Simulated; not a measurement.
# AgI: response to strain, part 2 of 2

AgI is deformed so: zz strain of +3 %. What stress and forces result, by LAPW, PAW and all-electron datasets made for the crystal?

DFT PBE; a database cell (COD). «Crystal datasets» are all-electron PAW datasets made for this crystal.

### 5 Datasets made for this crystal

Input file input.yaml:

```yaml
crystal:
  lattice:
    - [4.58, 0.0, 0.0]
    - [0.0, 4.58, 0.0]
    - [0.0, 0.0, 6.18]
  atoms:
    - { symbol: Ag, position: [0.0, 0.0, 0.0] }
    - { symbol: Ag, position: [0.5, 0.5, 0.0] }
    - { symbol: I, position: [0.5, 0.0, 0.3] }
    - { symbol: I, position: [0.0, 0.5, 0.7] }
kpoints:
  mp_grid: { grid: [5, 5, 4] }
scf:
  occupations: { method: fermi_dirac, width: 0.01 }
hamiltonian:
  xc: pbe
  pseudopotentials: { kind: all_electron, datasets: crystal }
output:
  forces: true
  stress: true
  eigenvalues: true
  efg: { contact_densities: true }
```

Run with:

```sh
> dft run input.yaml --threads 1 --pin off --max-ram 4096MiB --backend cpu --events-out ev --progress --plain --runs-dir out
```

What it wrote:

```text
hamiltonian.pseudopotentials.datasets: crystal makes datasets for this crystal and solves the spheres of its atoms anew in each pass: cutoff 240.0 eV, the density's 960.0 eV; for an error of 0.50 meV an atom under PBE, 2.0 meV for the cell; an energy difference from a run of another recipe may be off by several times the error for the cell, under r2SCAN by more, where some 0.1 meV an atom stays at smaller errors; Ag in spheres of 1.376 Å, 11 of its electrons in bands, 8 on its site; I in spheres of 1.376 Å, 7 of its electrons in bands, 10 on its site; only band paths and densities of states list, in semicore columns, the levels of the semicore shells that are solved separately: 4s of Ag, 4p of Ag, 4d of I
Ag, I: output.efg is read without spin–orbit coupling, which moves field gradients at and beside such atoms by some per cent and up to a factor of two; PAW files take it under magnetization.noncollinear and magnetization.spin_orbit
Engine: dft
Pseudopotentials: kind: all_electron
Pseudopotential: Ag, paw, valence charge 19, recommended cutoff 240 eV (normal), Koelling and Harmon's equation, gaussian nucleus
Pseudopotential: I, paw, valence charge 17, recommended cutoff 240 eV (normal), Koelling and Harmon's equation, gaussian nucleus
Functional definition: PBE
  parameter kappa = 0.804
  parameter beta = 0.06672455060314922
  exchange = pbe_x(kappa = kappa, mu = beta*pi^2/3)
  correlation = pbe_c(beta = beta)
Crystal: 4 atoms, lattice volume = 129.634 Å³
Basis set: ecut = 240 eV, 1067 PW (Γ), exchange–correlation on 48×48×64 points (8 copies of the dense FFT grid, shifted against one another)
Bands: 22, of which v1, the nominal top of the filled ones, is band 18 counted from 1 (17 counted from 0)
Symmetry: 16 space group operations
Space group: P4/nmm (ITA 129), of the structure as read, at distance tolerance 5.1e-5 Å
k-points: 18 of 100
Non-local potential: Ag, projectors of the file, l = 0: 1, l = 1: 1, l = 2: 2
Non-local potential: I, projectors of the file, l = 0: 1, l = 1: 1
PAW form: soft (Blöchl's): semilocal exchange-correlation on the pseudo side does not see the compensation charge
PAW one-centre angular grid: Ag, 590 points (default); XC on its mesh's 1875 points in the sphere
PAW one-centre angular grid: I, 110 points (default); XC on its mesh's 1859 points in the sphere
Initial density: superposition of atomic densities (neutral atoms: chi_scale 0, normalization atom)
Initial wavefunctions: pseudopotential atomic-orbital guess
Functional: x = pbe(κ = 0.804, μ = 0.2195149727645171), c = pbe(β = 0.06672455060314922)
iter 1 solved again at ethr=2.67e-3 eV; its pass at ethr=1.00e-1 eV (dr2=9.61e-1 eV) is discarded
SCF iter   1: F=—  HF=-676597.525089 eV  |F-HF|=—  |Δ(HF+E_count)|=         —  Δρ=1.96e-2  dr2=8.70e-1  ethr=2.67e-3  ⟨swp⟩=4.8  Hψ=2195  notcnv=0
preconditioner: auto → Resta (q_TF=auto, 2.204 Å⁻¹)  ε∞=7.5  [insulator: Δε(μ)=1.193 eV  Ē_g=7.661 eV  σ=0.010 eV  W_gap=1.00  n_scr=28 (ndim 8)  ℏωp=19.6 eV  f_vac=0.012  D(μ)=0.00/eV (n_scr^D=0)  ε∞_Penn≈7.5]
SCF iter   2: F=—  HF=-676597.315257 eV  |F-HF|=—  |Δ(HF+E_count)|=   2.10e-1  Δρ=7.47e-3  dr2=1.09e-1  ethr=2.42e-3  ⟨swp⟩=3.1  Hψ=849  notcnv=0  defer=1
SCF iter   3: F=—  HF=-676597.290151 eV  |F-HF|=—  |Δ(HF+E_count)|=   2.51e-2  Δρ=3.30e-3  dr2=1.71e-2  ethr=3.04e-4  ⟨swp⟩=3.8  Hψ=1045  notcnv=0  defer=2
SCF iter   4: F=—  HF=-676597.295754 eV  |F-HF|=—  |Δ(HF+E_count)|=   5.60e-3  Δρ=2.05e-3  dr2=5.00e-3  ethr=4.75e-5  ⟨swp⟩=3.3  Hψ=1126  notcnv=0  defer=4
SCF iter   5: F=—  HF=-676597.296505 eV  |F-HF|=—  |Δ(HF+E_count)|=   7.51e-4  Δρ=9.29e-4  dr2=1.10e-3  ethr=1.39e-5  ⟨swp⟩=2.4  Hψ=799  notcnv=0  defer=3
iter 6 solved again at ethr=2.28e-7 eV; its pass at ethr=3.07e-6 eV (dr2=8.22e-5 eV) is discarded
SCF iter   6: F=—  HF=-676597.296636 eV  |F-HF|=—  |Δ(HF+E_count)|=   1.31e-4  Δρ=2.38e-4  dr2=8.13e-5  ethr=2.28e-7  ⟨swp⟩=2.4  Hψ=1809  notcnv=0  defer=2
SCF iter   7: F=—  HF=-676597.296695 eV  |F-HF|=—  |Δ(HF+E_count)|=   5.90e-5  Δρ=1.05e-4  dr2=1.57e-5  ethr=2.26e-7  ⟨swp⟩=2.7  Hψ=736  notcnv=0  defer=2
SCF iter   8: F=—  HF=-676597.296711 eV  |F-HF|=—  |Δ(HF+E_count)|=   1.54e-5  Δρ=2.85e-5  dr2=1.66e-6  ethr=4.36e-8  ⟨swp⟩=3.1  Hψ=884  notcnv=0  defer=2
SCF iter   9: F=—  HF=-676597.296713 eV  |F-HF|=—  |Δ(HF+E_count)|=   1.89e-6  Δρ=1.16e-5  dr2=3.48e-7  ethr=4.62e-9  ⟨swp⟩=3.1  Hψ=907  notcnv=0  defer=2
SCF iter  10: F=-676597.296713 eV  HF=-676597.296713 eV  |F-HF|=2.61e-8  |Δ(HF+E_count)|=   4.32e-7  Δρ=3.39e-6  dr2=2.93e-8  ethr=9.67e-10  ⟨swp⟩=3.1  Hψ=897  notcnv=0  defer=2
SCF 1 converged in 10 iterations: F = -676597.296712 eV  dr2 = 2.93e-8
  Residual-converged pass: ⟨swp⟩=3.8  Hψ=1053  notcnv=0  max |occ|·‖R‖ = 6.6e-6 eV (tolerance 6.7e-6 eV)  dr2=3.00e-8  dr2_onsite=1.05e-8  max |Δocc| = 0.0e0
SCF converged after 10 iterations
Free energy (F): -676597.296712 eV
Harris-Foulkes:  -676597.296712 eV  (|F-HF|=2.61e-8)
Internal energy: -676597.296712 eV  (E = F + TS)
E sigma→0 (E₀):  -676597.296712 eV
Past the cutoff: the bands carry plane waves up to 1.75 times it, of which those up to 1.5 times it add -0.000322 eV an atom, each by itself; the spheres take 0.000401 eV an atom off the energy for waves past 1.75 times it
By the cutoff:   a pressure is off by up to 0.007 GPa (1.2 times the spheres' own share and the shells' term, over an atom's volume, and 0.004 GPa: a bound that held against runs at twice the plane waves)
Past the cutoffs: a stress includes 0.0020 GPa for waves and charges beyond them, in addition to the slope of what the spheres take
In the spheres:  the bands' charges fall short by 8.6e-7 e at most (sound up to 1e-3), those of shells solved beside the bands by 1.8e-7 e (sound up to 5e-4)
Fermi energy:    9.372405 eV
--- Per-component energies (eV) ---
  The terms above E_closure are by the made datasets' own strengths, without shells solved beside the bands.
--- Forces (eV/Å), atoms counted from 1 ---
  atom   1  Ag    -0.00000000     0.00000000     0.00000000
  atom   2  Ag     0.00000000     0.00000000    -0.00000000
  atom   3  I     -0.00000000     0.00000000    -0.38833026
  atom   4  I      0.00000000     0.00000000     0.38833026
  max |Σ_I F_I| component: 0.00e0 eV/Å
--- Stress (GPa, compression-positive) ---
       -0.404644       0.000000      -0.000000
        0.000000      -0.404644       0.000000
       -0.000000       0.000000      -0.306932
  P = ⅓ Tr σ = -0.3721 GPa (-3.721 kbar)
  It holds what live shells' own plane waves past their cutoff add
--- PAW observables at the nuclei: V_zz in 10²¹ V/m², potentials from the cell's mean, atoms counted from 1 ---
  atom   1  Ag V_zz =    -0.917441   η = 0.0000   by run symmetry: allowed
            electrostatic potential = -7474.420990 V   contact ρ = 948371.075295 e/Å³
  atom   2  Ag V_zz =    -0.917441   η = 0.0000   by run symmetry: allowed
            electrostatic potential = -7474.420990 V   contact ρ = 948371.075295 e/Å³
  atom   3  I  V_zz =   +13.901690   η = 0.0000   by run symmetry: allowed
            electrostatic potential = -8888.306467 V   contact ρ = 1603748.838837 e/Å³
  atom   4  I  V_zz =   +13.901690   η = 0.0000   by run symmetry: allowed
            electrostatic potential = -8888.306467 V   contact ρ = 1603748.838837 e/Å³
--- Band table (eV; the first three rows and the last of 18) ---
  k-point 0: bands = ["-3.8428", "-3.2727", "4.1617", "4.6898", "4.7815", "4.7815", "4.9282", "5.4581", "5.4581", "5.9336", "6.0947", "6.1584", "6.5627", "6.9774", "6.9774", "7.9896", "8.7183", "8.7183", "10.0196", "12.3009"]
  k-point 1: bands = ["-3.7761", "-3.3483", "4.2110", "4.6105", "4.7121", "4.7121", "4.9285", "5.5172", "5.5172", "5.9425", "6.1170", "6.1583", "6.5627", "7.1726", "7.1726", "7.7238", "8.4481", "8.4481", "10.7857", "12.4553"]
  k-point 2: bands = ["-3.6685", "-3.4648", "4.3083", "4.4841", "4.6542", "4.6542", "4.9287", "5.5624", "5.5624", "5.9515", "6.1260", "6.1583", "6.5627", "7.5158", "7.5158", "7.5572", "8.0371", "8.0371", "11.8369", "12.7304"]
  k-point 17: bands = ["-3.3959", "-3.3734", "4.5683", "4.7468", "5.0636", "5.1347", "5.1436", "5.2493", "5.5009", "5.5187", "5.8789", "5.9692", "6.0746", "6.1585", "6.5423", "7.0926", "7.2172", "7.7026", "12.5783", "13.0742"]
```

Run time: 10 s. Hardware: 1 thread of Arm Neoverse V1, shared host; peak memory 0.54 GiB.

Result: pressure -0.37 GPa; gap on the k mesh 1.30 eV; largest force 0.388 eV/Å; Vzz Ag1 -0.92 (η = 0.00), I3 13.90 (η = 0.00) (10²¹ V/m²).

### 6 Side by side

Stress (GPa, compression positive):

| method | xx | yy | zz | yz | xz | xy |
| --- | --- | --- | --- | --- | --- | --- |
| LAPW | -0.40 | -0.40 | -0.31 | 0.00 | 0.00 | 0.00 |
| PAW | -0.41 | -0.41 | -0.31 | 0.00 | 0.00 | 0.00 |
| crystal datasets | -0.40 | -0.40 | -0.31 | 0.00 | 0.00 | 0.00 |

Forces (eV/Å):

| atom | LAPW x | LAPW y | LAPW z | PAW x | PAW y | PAW z | crystal datasets x | crystal datasets y | crystal datasets z |
| --- | --- | --- | --- | --- | --- | --- | --- | --- | --- |
| Ag1 | 0.000 | 0.000 | 0.000 | 0.000 | 0.000 | 0.000 | 0.000 | 0.000 | 0.000 |
| Ag2 | 0.000 | 0.000 | 0.000 | 0.000 | 0.000 | 0.000 | 0.000 | 0.000 | 0.000 |
| I3 | 0.000 | 0.000 | -0.389 | 0.000 | 0.000 | -0.390 | 0.000 | 0.000 | -0.388 |
| I4 | 0.000 | 0.000 | 0.389 | 0.000 | 0.000 | 0.390 | 0.000 | 0.000 | 0.388 |

| method | pressure (GPa) | gap on the k mesh (eV) | largest force (eV/Å) | Vzz Ag1 (10²¹ V/m²) | Vzz I3 (10²¹ V/m²) | SCF cycles, all passes |
| --- | --- | --- | --- | --- | --- | --- |
| LAPW | -0.37 | 1.30 | 0.389 | – | – | 9 |
| PAW | -0.38 | 1.30 | 0.390 | -0.92 | 13.85 | 6 |
| crystal datasets | -0.37 | 1.30 | 0.388 | -0.92 | 13.90 | 10 |

### 7 What came out

This closing draws on all 2 parts.

| quantity | value |
| --- | --- |
| pressure | LAPW -0.37, PAW -0.38, crystal datasets -0.37 GPa |
| largest shear or deviatoric stress (LAPW) | 0.06 GPa |

What this shows: The largest part of the stress beyond the pressure is 0.06 GPa in size, in the zz component; the atoms are carried along and not relaxed. No run of the undeformed cell stands beside it, so the pressure holds what the given cell had before the change. PAW: stress within 0.01 GPa of LAPW, forces within 1 meV/Å. Crystal datasets: stress within 0.01 GPa of LAPW, forces within 1 meV/Å. Spin-orbit coupling is left out, though the cell holds I; in elements this heavy it can shift bands and gaps by tenths of an eV.

These are semilocal Kohn-Sham gaps, which aren't the measured quantity. Such gaps usually fall short of the measured ones; spin-orbit coupling, left out here, narrows gaps with I, so the two errors partly cancel.
